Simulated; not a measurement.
# Te$_{2}$Mo: Cu interstitial

These are results of DFT PBE+D3(BJ), scalar-relativistic, plane waves, PAW, not measurements. Run with 420 eV cutoff, 3×3×2 k-mesh, shifted by half a step, Gaussian smearing of 0.01 eV, collinear spin.

Host crystal, relaxed:

```cif
data_structure
_symmetry_space_group_name_H-M 'P 1'
_symmetry_Int_Tables_number 1
_cell_length_a 3.4970
_cell_length_b 3.4970
_cell_length_c 13.7022
_cell_angle_alpha 90.000
_cell_angle_beta 90.000
_cell_angle_gamma 120.000
_cell_volume 145.11
loop_
_atom_site_label
_atom_site_type_symbol
_atom_site_fract_x
_atom_site_fract_y
_atom_site_fract_z
_atom_site_occupancy
Te1 Te 0.33333 0.66667 0.11737 1
Te2 Te 0.66667 0.33333 0.61742 1
Te3 Te 0.66667 0.33333 0.88263 1
Te4 Te 0.33333 0.66667 0.38258 1
Mo1 Mo 0.33333 0.66667 0.75002 1
Mo2 Mo 0.66667 0.33333 0.24998 1
```

Supercell of 24 atoms, rows in host cell vectors: 0 -2 0; 2 2 0; 0 0 1. Atoms relax at the host's cell from a start displaced at random by 0.06 Å near the defect, so other minima may exist. The cell is small, so energies carry finite-size errors of tenths of an eV. The host's Kohn–Sham gap is 0.60 eV. Atoms are taken from and returned to the elements' standard states. Charged cells are corrected for image charges with the computed static dielectric tensor (mean 19.4) and aligned with the host's potential at far atoms (alignment terms reach 0.36 eV; the program doubts the alignment in some charges, where it is up to 0.36 eV). No band-filling term is added, and the Fermi level counts from the host's valence band top.

Spin-orbit coupling is left out, which matters for the bands and energies of heavy elements. Starting moments were lost in some runs.

Defect: Cu interstitial set at (0.000, 0.000, 0.500) of the host cell. Before relaxation its nearest neighbours are 6 Te at 2.58 Å.

```tsv
charge	E_f at the valence band top (eV)	over the neutral state (eV)	moment (μB)	largest move (Å)	atoms near the site
+1	0.97	-0.59	0.00	0.10	6 Te at 2.65 Å
0	1.56	0.00	0.56	0.12	6 Te at 2.65 Å
```

Among the charges computed the stable one is +1 at the valence band top, changing to 0 at 0.59 eV. In charge 0 the cell has partly filled bands: a level of the defect may be part filled, the carrier may sit in the host's bands, or levels may cross between the k points, so transitions that involve it are doubtful. Without the alignment that the program doubts, the level (+1/0) would lie at 0.95 eV, outside the gap, so these runs don't decide whether the defect changes charge there. Other sites of the defect weren't tried. Fractional moments come from partly filled bands of the small cell.

Wall times, where recorded: PBE+D3(BJ) single point (24 atoms), 3.8 s on 4 threads of Intel Xeon 6975P-C (Granite Rapids); PBE+D3(BJ) relaxation (2 runs, 25 atoms), 6.8 to 10 min each on 4 threads of Intel Xeon Platinum 8259CL (Skylake/Cascade Lake). Launch command: `dft run input.yaml --threads 4 --pin off --max-ram 10240MiB --backend cpu --events-out ev --progress --plain --runs-dir out`. Each time covers all that its run computed. The machines were shared, so the times are rough. The program was a development build.
